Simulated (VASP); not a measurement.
Runs of VASP 6.6.1 on TiPbO3. The structure is cubic, space group Pm-3m (No. 221). The conventional cell has a = 3.969 Å, b = 3.969 Å, c = 3.969 Å, α = 90.00°, β = 90.00°, γ = 90.00°. Pb (site symmetry m-3m) is surrounded by 12 O at 2.81 Å. Ti (site symmetry m-3m) is surrounded by 6 O at 1.98 Å. O (site symmetry 4/mmm) has 2 Ti at 1.98 Å as nearest neighbours. Measurements of this composition are mostly on another form, of space group No. 99.

```tsv
task	level	smearing	gap on the mesh (eV)	pressure (GPa)
single point	PBE	gaussian 0.012 eV	(a)	(b)
band structure	MS2	fermi-dirac 0.05 eV	2.10	-4.6
band structure	TPSS	fermi-dirac 0.05 eV	1.86	-2.5
band structure	revTPSS	fermi-dirac 0.05 eV	1.86	-2.6
```

Alike in all rows: potentials or basis VASP PAW PBE potentials, release 64 (Pb_d, Ti_sv, O); no spin polarisation; cell as given; k mesh 7 × 7 × 7; cutoff (eV) 520.

Task: Fill in the values left out.

Result: (a) 1.83; (b) -0.2.

Caveats: spin-orbit coupling is left out, which as a rule narrows the gap of such compounds by several tenths of an eV; the PAW data sets were made with another functional, which shifts forces and pressure a little (some runs); the mesh misses the band edges, which the band path finds closer together (some runs); an odd mesh through Γ misses points on the zone boundary, where band edges often lie (some runs).

A k mesh can miss the band edges, and the runs leave out spin-orbit coupling on Pb.

Wall time of the runs with 5 atoms in the input: PBE single point, 85 s; MS2 band structure, 4.5 min; revTPSS band structure, 4.6 min; TPSS band structure, 5.3 min. They ran on one MPI rank of Intel Xeon Platinum 8488C (Sapphire Rapids). Launch command: `mpirun -np 1 vasp_std > vasp.out`. This isn't a like-for-like benchmark. The hosts were shared with other jobs.
